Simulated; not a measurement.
**Field gradients at the nuclei in VCl₃O**

The cell is a Materials Project structure (computed, not necessarily an observed phase), atoms as given.

```
CELL_PARAMETERS angstrom
4.96398 0.00000 0.00000
0.00000 9.37686 0.00000
0.00000 0.00000 11.53302
ATOMIC_POSITIONS crystal
V 0.85760 0.75000 0.54586
V 0.35760 0.75000 0.95414
V 0.14240 0.25000 0.45414
V 0.64240 0.25000 0.04586
Cl 0.74158 0.75000 0.36740
Cl 0.25842 0.25000 0.63260
Cl 0.24158 0.75000 0.13260
Cl 0.75842 0.25000 0.86740
Cl 0.77689 0.06112 0.13149
Cl 0.27689 0.43888 0.36851
Cl 0.27689 0.06112 0.36851
Cl 0.72311 0.93888 0.63149
Cl 0.22311 0.93888 0.86851
Cl 0.72311 0.56112 0.63149
Cl 0.77689 0.43888 0.13149
Cl 0.22311 0.56112 0.86851
O 0.17686 0.75000 0.55062
O 0.67686 0.75000 0.94938
O 0.82314 0.25000 0.44938
O 0.32314 0.25000 0.05062
```

Sites (sets of like atoms) are named by element and the number of their first atom in this list.

The numbers come from a DFT calculation (PBE, plane waves and PAW, scalar-relativistic, 420 eV cutoff, Γ-centred 5×3×2 k-points, Fermi–Dirac smearing 0.02 eV).

C_Q = eQV_zz/h, which is 24.18 MHz for Q = 1 b and V_zz = 10²¹ V/m²; η = (V_xx − V_yy)/V_zz. Directions are in the Cartesian axes of the cell vectors above, for the atom listed; none is given where the gradient is under 0.02 or η is above 0.95.

| site | first atom | first shell | V_zz (10²¹ V/m²) | η | direction of V_zz (x, y, z) |
| --- | --- | --- | --- | --- | --- |
| V | 1 | 1 O at 1.59 Å, 3 Cl at 2.13–2.14 Å | -4.75 | 0.07 | 1.00 0.00 0.05 |
| Cl5 | 5 | 1 V at 2.14 Å | 9.97 | 0.92 | 0.36 0.00 0.93 |
| Cl9 | 9 | 1 V at 2.13 Å | -9.85 | 1.00 | – |
| O | 17 | 1 V at 1.59 Å | -1.70 | 0.04 | 1.00 0.00 0.04 |

At V V_zz points along its shortest bond, to O (within 1°). At O V_zz points along its bond to V (within 1°).

The largest force is 0.6 eV/Å, so the atoms aren't at the calculated equilibrium and relaxing them would move these values. Where η is near 1 the sign of V_zz means little.

Timing: the run behind this (20 atoms in its input) took 43 s of wall time on one thread of Intel Xeon Platinum 8375C (Ice Lake). The command was `dft run input.yaml --threads 1 --pin off --max-ram 2560MiB --backend cpu --events-out ev --progress --plain --runs-dir out`. The host was shared, and the program was a development build.
